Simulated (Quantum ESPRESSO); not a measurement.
A run of Quantum ESPRESSO 7.5:

The input pw.in:

```
&CONTROL
  calculation = 'scf'
  prefix = 'pwscf'
  outdir = './tmp'
  pseudo_dir = './pseudo'
  tprnfor = .true.
  tstress = .true.
  disk_io = 'nowf'
/
&SYSTEM
  ibrav = 0
  nat = 2
  ntyp = 2
  ecutwfc = 88
  nbnd = 14
  occupations = 'smearing'
  smearing = 'fd'
  degauss = 0.00367493
/
&ELECTRONS
  conv_thr = 4d-10
  electron_maxstep = 120
  mixing_beta = 0.5
/
ATOMIC_SPECIES
Y     88.9058 Y_ONCV_PBE-1.2.upf
N     14.0070 N_ONCV_PBE-1.2.upf
CELL_PARAMETERS angstrom
   0.0000000000    2.6479930000    2.6479930000
   2.6479930000    0.0000000000    2.6479930000
   2.6479930000    2.6479930000    0.0000000000
ATOMIC_POSITIONS crystal
Y      0.0000000000    0.0000000000    0.0000000000
N      0.2500000000    0.2500000000    0.2500000000
K_POINTS automatic
6 6 6 0 0 0
```

Potentials or basis: SG15 PBE 1.2.

The run is started by

```sh
$ OMP_NUM_THREADS=1 mpirun -n 4 pw.x -nk 4 -in pw.in > pw.out
```

Hardware: 4 MPI ranks on Intel(R) Xeon(R) 6975P-C (Granite Rapids), on a shared host.

Task: How long does it take, and how much memory?

Result: Run time: 4.6 s on 4 MPI ranks on Intel(R) Xeon(R) 6975P-C (Granite Rapids), with other jobs on the host, peak memory 0.28 GiB a rank. Counts: scf iterations 11, k pools 4, bands 14, k points 16, g dense 27941.
